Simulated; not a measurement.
# CoCu₂SiS₄: which magnetic order is lowest?

```
CELL_PARAMETERS angstrom
-5.26440 5.26440 10.31600
2.63220 -2.63220 5.15800
2.63220 2.63220 -5.15800
ATOMIC_POSITIONS crystal
Co 0.00000 0.00000 0.00000
Si 0.25000 0.50000 0.00000
Cu 0.37500 0.25000 0.50000
Cu 0.12500 0.75000 0.50000
S 0.19655 0.39310 0.53960
S 0.30345 0.14650 0.00000
S 0.42675 0.85350 0.46040
S 0.07325 0.60690 0.00000
Co 0.50000 0.00000 0.00000
Si 0.75000 0.50000 0.00000
Cu 0.87500 0.25000 0.50000
Cu 0.62500 0.75000 0.50000
S 0.69655 0.39310 0.53960
S 0.80345 0.14650 0.00000
S 0.92675 0.85350 0.46040
S 0.57325 0.60690 0.00000
```

Method: PBE, PAW datasets, plane waves to 420 eV, 3×6×6 Γ-centred mesh, fermi-dirac occupations of width 0.050 eV. The atoms are fixed and numbered as listed; spin is collinear, without spin-orbit coupling.

Different starts of the self-consistent cycle ended in different solutions. Their moments in μB:

```
state   Co1    Co9  other atoms together  size of the net moment a cell
    A  2.14  -2.14                  0.00                           0.00
    B  0.00   0.00                  0.00                           0.00
    C  2.18   2.18                  0.95                           5.98
```

Site moments are taken in small spheres that don't touch (radius about 0.4 of the atom's shortest bond), so those of the magnetic atoms read low, and they needn't add up to the net moment. State B was run without spin polarisation.

Task: What is the order in energy at zero smearing?

Result: State A (antiparallel, compensated) is lowest; C (parallel moments) lies 5.0 meV above it, B (without moments) lies 109 meV above it, all counted an atom of the cell.

Task: How much does the cell gain by forming moments?

Result: 109 meV an atom of the cell, or 875 meV for each Co atom, against state B, which has none. A run without spin would miss this and give wrong energies and forces. That state isn't the paramagnet, which keeps its moments, so this is no ordering energy.

The cell is that of a Crystallography Open Database entry, unchanged but doubled along one cell vector so that moments can oppose.

Caveats: only orders that fit this cell and collinear spins were tried, so the true order may need a larger cell or canted moments; atoms and cell are not relaxed, and each state would relax in its own way; semilocal functionals without U often misplace the states of 3d oxides, halides and chalcogenides; the k mesh is coarse, so differences of a few meV are uncertain where a state is a metal; one start a pattern, so a lower state of the same pattern may exist; the atoms stand off equilibrium, with forces up to 0.9 eV/Å.
